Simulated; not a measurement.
An input for the program (ThSb):

Contents of input.yaml:

```yaml
crystal:
  lattice:
    - [0.0, 3.159, 3.159]
    - [3.159, 0.0, 3.159]
    - [3.159, 3.159, 0.0]
  atoms:
    - { symbol: Th, position: [0.0, 0.0, 0.0] }
    - { symbol: Sb, position: [0.5, 0.5, 0.5] }
hamiltonian:
  xc: { exchange: pbe, correlation: pbe, exx: { coeff: 0.25, omega: 0.3 } }
  pseudopotentials: { kind: paw }
  dispersion: d4
kpoints:
  mp_grid: { grid: [4, 4, 4] }
scf:
  occupations: { method: tetrahedron }
output:
  forces: true
  stress: true
```

Potentials or basis: built-in PAW.

Launch:

```bash
$ dft run input.yaml --threads 2 --pin off --max-ram 5632MiB --backend cpu --events-out ev --progress --plain --runs-dir out
```

Question: Does this run start?

Answer: The run stopped without a result. It printed:

Output:

```text
Error: 2 input errors — fix all and re-run
```

Run time: the HSE03+D4 single point behind this (2 atoms in its input) lasted 0.01 s of wall time on 2 threads of Arm Neoverse V2. The host was shared, so the time is rough. The program was a development build.
